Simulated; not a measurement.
GaAs: experiment and calculation

**What was measured.**

From a printed reference work, textbook, for a bulk crystal of GaAs: lattice constant a 5.65325 ± 0.00002 Å at 298 K; high-frequency dielectric constant 10.89 at 300 K.

“Evidence of valence band perturbations in GaAsN/GaAs(001): A combined variable-angle spectroscopic ellipsometry and modulated photoreflectance investigation”, 2008, arxiv:0805.2212 reports, for a bulk crystal of GaAs at 300 K: band gap 1.412 ± 0.01 eV (direct).

The results are compared with them further down.

The calculation used DFT PBE, scalar-relativistic, plane waves, PAW.

Plane waves to 420 eV, a k mesh through Γ of 12×12×12 on the computed 2-atom cell and Gaussian smearing (0.02 eV); no spin polarisation.

Relaxed structure, symmetry kept:

```cif
data_structure
_symmetry_space_group_name_H-M 'F-43m'
_symmetry_Int_Tables_number 216
_cell_length_a 5.7454
_cell_length_b 5.7454
_cell_length_c 5.7454
_cell_angle_alpha 90.000
_cell_angle_beta 90.000
_cell_angle_gamma 90.000
_cell_volume 189.65
loop_
_atom_site_label
_atom_site_type_symbol
_atom_site_symmetry_multiplicity
_atom_site_Wyckoff_symbol
_atom_site_fract_x
_atom_site_fract_y
_atom_site_fract_z
_atom_site_occupancy
Ga1 Ga 4 a 0.00000 0.00000 0.00000 1
As1 As 4 d 0.25000 0.25000 0.75000 1
```

| Quantity | Value |
| --- | --- |
| Space group | F-43m (No. 216) |
| Volume per atom | 23.71 Å³ |
| Formation energy from the elements' standard states (uncorrected) | -0.352 eV/atom |
| Kohn–Sham band gap | 0.16 eV, direct at Γ |
| Löwdin character of the top 1 eV of the valence band | As 4p 75 %, Ga 4p 22 % |
| Löwdin character of the lowest 1 eV of the conduction band | Ga 4s 35 %, Ga 4p 21 %, As 4s 21 %, As 4p 20 % |
| Electron masses at the edge by Cartesian direction of the standard setting (m_e; degenerate bands sorted by energy; no spin-orbit coupling) | x: 0.016; y: 0.016; z: 0.016 |
| Hole masses at the edge by Cartesian direction of the standard setting (m_e; degenerate bands sorted by energy; no spin-orbit coupling) | x: 0.37, 0.37, 0.016; y: 0.37, 0.37, 0.016; z: 0.37, 0.37, 0.016 |
| Bulk modulus | 61 GPa |
| Its pressure derivative | 4.7 |
| Electronic dielectric constant xx, yy, zz of the standard setting (independent particles) | 16.5, 16.5, 16.5 |
| Bader charges (e) | Ga (1 in the cell) 0.67, As (1 in the cell) -0.67 |

A measured lattice constant a of GaAs is 5.65325 Å (298 K; a printed reference work, textbook); the calculated 5.745 Å misses it by +1.6 %. The calculation is for 0 K without zero-point motion. Against the measured band gap of GaAs, 1.412 eV (direct; 300 K; the paper above), the calculated 0.16 eV is off by -1.25 eV. So large a miss may mean another phase, state or a wrong row. 3 values of this kind are on record (1.412 to 1.51 eV); this one was drawn at random among those near their median, those with a stated uncertainty first. Kohn–Sham gaps of semilocal functionals fall short of measured ones as a rule; spin-orbit coupling, left out here, would usually lower the calculated gap of a compound with heavy elements. Measured high-frequency dielectric constant of GaAs: 10.89 (300 K; a printed reference work, textbook). This calculation gives 16.51 (+51.6 %). Local fields are left out.

Cost: 10 of the runs behind this (inputs of 2 to 4 atoms) needed 4.2 to 83 s of wall time each (median 11 s), on one thread of Arm Neoverse V2 (where recorded). Among them: PBE single point (5 runs), 4.2 to 38 s each; PBE cell relaxation, 33 s. Launch command of the longest: `dft run input.yaml --threads 1 --pin off --max-ram 2560MiB --backend cpu --events-out ev --progress --plain --runs-dir out`. Each time covers all that its run computed. Some hosts were shared with other jobs. The program was a development build.
